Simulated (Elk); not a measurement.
**AlIr (Pm-3m), optical spectra: input and output**

Method: PBEsol, all-electron APW+lo in Elk 11.2.3 with local patches, scalar-relativistic.

The structure is one entry of a database and needn't be the stable phase.

The folder already holds the converged ground state and the states on this k mesh.

The species files are Elk's own with the sphere radii set to Al 1.98, Ir 2.52 bohr, and with local orbitals added for empty shells (Al d).

Launched as:

```sh
OMP_NUM_THREADS=1 elk
```

Input:

```
tasks
  121

xctype
  22

rgkmax
  7.5

gmaxvr
  14.0

lmaxapw
  9

lmaxo
  7

lmaxi
  2

nrmtscf
  1.5

lradstp
  4

nempty
  12

epspot
  1e-06

epsengy
  0.0001

maxscl
  150

swidth
  0.004

lorbcnd
  .true.

nxlo
  3

intraband
  .true.

sppath
  './'

avec
  5.65888853167 0.00000000000 0.00000000000
  0.00000000000 5.65888853167 0.00000000000
  0.00000000000 0.00000000000 5.65888853167

atoms
  2
  'Al.in'
  1
  0.000000000000 0.000000000000 0.000000000000   0.000 0.000 0.000
  'Ir.in'
  1
  0.500000000000 0.500000000000 0.500000000000   0.000 0.000 0.000

ngridk
  16 16 16

wplot
  150 100 0
  0.007350 1.109830

optcomp
  1 1
  2 2
  3 3
```

Output:

```
| Elk code version 11.2.3 started |

| Current task : 121 |

Info(dielectric):
 dielectric tensor written to EPSILON_ij.OUT
 optical conductivity written to SIGMA_ij.OUT
 plasma frequency written to PLASMA_ij.OUT
 for components
  i = 1, j = 1
  i = 2, j = 2
  i = 3, j = 3

| Elk code stopped |
```

The tasks finished; they iterate nothing.

**Dielectric function**

Independent-particle optical response of a crystal from Kohn-Sham bands on the k mesh, Lorentzian lines, Drude term, no local fields or excitons; Cartesian axes as in the input.

| Quantity | Value |
| --- | --- |
| Line width | 0.1088 eV |
| Further gaussian width | 0.3 eV |

```csv
photon energy (eV),dielectric real xx,dielectric imag xx
0.6,-3.373,44.58
1.2,-0.148,27.09
1.8,2.838,15.16
2.4,5.233,14.33
3,3.17,12.8
3.6,4.458,11.53
4.2,1.849,11.34
4.8,0.825,8.187
5.4,2.4,6.26
6,3.987,6.725
6.6,4.324,8.307
7.2,2.512,9.188
7.8,1.617,8.286
8.4,1.749,7.99
9,1.132,9.459
9.6,-1.322,9.407
10.2,-2.825,7.951
10.8,-3.529,6.505
11.4,-3.893,4.942
12,-3.479,3.488
12.6,-2.875,2.805
13.2,-2.322,2.23
13.8,-1.841,2.121
14.4,-1.753,1.994
15,-1.562,1.66
15.6,-1.422,1.479
16.2,-1.192,1.238
16.8,-0.981,1.104
17.4,-0.789,0.944
18,-0.523,0.854
18.6,-0.287,0.939
19.2,-0.304,1.066
19.8,-0.309,0.924
20.4,-0.174,0.958
21,-0.319,0.928
21.6,-0.219,0.743
22.2,-0.133,0.686
22.8,-0.049,0.626
23.4,0.084,0.597
24,0.143,0.673
24.6,0.132,0.675
25.2,0.096,0.658
25.8,0.095,0.55
26.4,0.17,0.5
27,0.234,0.457
27.6,0.288,0.48
28.2,0.282,0.454
28.8,0.333,0.41
29.4,0.363,0.401
30,0.398,0.365
```

### Optical peaks

A zero of eps1 gives a sharp plasmon only where eps2 is small.

```json
{"Window top": "30 eV", "Line width": "0.1088 eV", "Further gaussian width": "0.3 eV", "ε₁ rises through zero at x": "0.72, 1.24, 23.05 eV", "ε₂ there x": "41.79, 25.99, 0.6", "Plasma energy (x, y, z)": "3.687, 3.687, 3.687 eV", "Reflectivity at 1 eV, x-polarised": "0.6157", "Reflectivity at 2 eV, x-polarised": "0.4351", "Reflectivity at 3 eV, x-polarised": "0.4254"}
```

### Optical constants

Normal incidence from vacuum, light polarised along x.

```json
{
  "Line width": "0.1088 eV",
  "Further gaussian width": "0.3 eV"
}
```

```tsv
photon energy (eV)	refractive index	extinction	reflectivity	loss function	absorption (×10⁵ cm⁻¹)
0.6	4.546	4.903	0.6682	0.0223	2.982
1.2	3.67	3.69	0.5856	0.0369	4.488
1.8	3.021	2.508	0.462	0.0637	4.576
2.4	3.201	2.239	0.435	0.0616	5.446
3	2.86	2.238	0.4254	0.0736	6.805
3.6	2.9	1.988	0.3947	0.0754	7.254
4.2	2.583	2.196	0.4149	0.0859	9.347
4.8	2.128	1.924	0.3688	0.1209	9.36
5.4	2.134	1.467	0.2871	0.1393	8.029
6	2.43	1.384	0.2895	0.11	8.416
6.6	2.616	1.588	0.3291	0.0947	10.62
7.2	2.453	1.873	0.3641	0.1013	13.66
7.8	2.243	1.847	0.3559	0.1163	14.61
8.4	2.228	1.793	0.3464	0.1194	15.27
9	2.308	2.049	0.3902	0.1042	18.69
9.6	2.022	2.326	0.4439	0.1042	22.63
10.2	1.675	2.373	0.476	0.1117	24.53
10.8	1.391	2.338	0.5024	0.1188	25.59
11.4	1.095	2.257	0.538	0.1249	26.07
12	0.851	2.05	0.5539	0.1437	24.93
12.6	0.756	1.856	0.537	0.1739	23.7
13.2	0.67	1.665	0.518	0.2152	22.27
13.8	0.695	1.525	0.4649	0.2689	21.32
14.4	0.672	1.485	0.4626	0.2829	21.67
15	0.599	1.386	0.465	0.3194	21.07
15.6	0.561	1.318	0.4624	0.3512	20.84
16.2	0.513	1.206	0.4521	0.419	19.81
16.8	0.498	1.108	0.4264	0.5063	18.87
17.4	0.47	1.005	0.4072	0.6238	17.72
18	0.489	0.873	0.3436	0.8514	15.93
18.6	0.589	0.796	0.2541	0.9744	15.01
19.2	0.634	0.84	0.2487	0.8678	16.35
19.8	0.577	0.801	0.2625	0.973	16.08
20.4	0.632	0.758	0.2189	1.01	15.66
21	0.575	0.806	0.2653	0.9639	17.16
21.6	0.527	0.705	0.2548	1.238	15.43
22.2	0.532	0.645	0.2299	1.404	14.51
22.8	0.538	0.582	0.204	1.587	13.44
23.4	0.586	0.509	0.1552	1.643	12.07
24	0.644	0.522	0.1341	1.423	12.7
24.6	0.64	0.527	0.1374	1.427	13.15
25.2	0.617	0.533	0.1488	1.487	13.63
25.8	0.571	0.481	0.1538	1.766	12.59
26.4	0.591	0.423	0.1278	1.792	11.33
27	0.612	0.374	0.1061	1.731	10.23
27.6	0.651	0.369	0.0901	1.534	10.31
28.2	0.639	0.355	0.0912	1.589	10.16
28.8	0.656	0.313	0.076	1.47	9.128
29.4	0.673	0.298	0.0679	1.369	8.886
30	0.685	0.267	0.0585	1.251	8.109
```

Caveats: no spin-orbit coupling on heavy atoms; this read-out of Elk was held against a second program or published values on a few crystals only; spectra summed at the mesh points alone.

Time and hardware: 29 s on 1 thread of Intel(R) Xeon(R) Platinum 8488C (Sapphire Rapids), on a shared host, peak memory 0.04 GiB.
